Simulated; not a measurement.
Levels at Γ against strain in BN

```yaml
crystal:
  lattice:
    - [0.00000, 1.80750, 1.80750]
    - [1.80750, 0.00000, 1.80750]
    - [1.80750, 1.80750, 0.00000]
  atoms:
    - { symbol: B, position: [0.00000, 0.00000, 0.00000] }
    - { symbol: N, position: [0.75000, 0.75000, 0.75000] }
```

Atoms are numbered in the order listed.

Conventional cell: a = 3.615 Å, b = 3.615 Å, c = 3.615 Å, α = 90.00°, β = 90.00°, γ = 90.00°. Around B (atom 1) lie 4 N at 1.57 Å. N (atom 2) has 4 B at 1.57 Å as nearest neighbours.

The cell is COD entry 9008834, as deposited and not checked against the literature; nothing was relaxed.

Theory: DFT, PBE, all-electron LAPW, scalar-relativistic.

Sampling and basis: a Γ-centred 13×13×13 k mesh, Fermi–Dirac smearing of 0.03 eV, basis error target 1 meV/atom, no spin polarisation.

The cell is scaled evenly. Fractional coordinates are held (clamped ions).

Only quantities that a quadratic follows smoothly over the whole series are listed; rougher ones are left out.

```
ln(V/Vcell)  direct gap at Γ (eV)  smallest gap on mesh and path (eV)
    -0.0619                 9.125                               4.533
    -0.0101                 8.876                               4.479
     0.0000                 8.828                               4.468
     0.0583                 8.549                               4.402
```

(1) Fit the series and give the slopes at zero strain.

(2) One run, at ln(V/Vcell) = 0.0100, is withheld. Predict its row.

Answers

(1) Least-squares fits y = p0 + p1 x + p2 x² to the rows give direct gap at Γ (eV): p1 = -4.79, p2 = 0.16; smallest gap on mesh and path (eV): p1 = -1.09, p2 = -0.69. So dEg/dln V = -4.8 eV for the direct gap at Γ, which isn't the fundamental gap here: that one has dEg/dln V = -1.1 eV. Semilocal gaps are too small, but their slopes carry over better.

(2) The fits give 8.780, 4.457; the run gave 8.780, 4.457.

Run times: 5 timed runs behind this (inputs of 2 atoms) took 8.9 to 13 s of wall time each (median 9.3 s), on one thread of Intel Xeon Platinum 8259CL (Skylake/Cascade Lake), where recorded. Launch command of the longest: `dft run input.yaml --threads 1 --pin off --max-ram 2048MiB --backend cpu --events-out ev --progress --plain --runs-dir out`. Some hosts were shared with other jobs. The program was a development build.
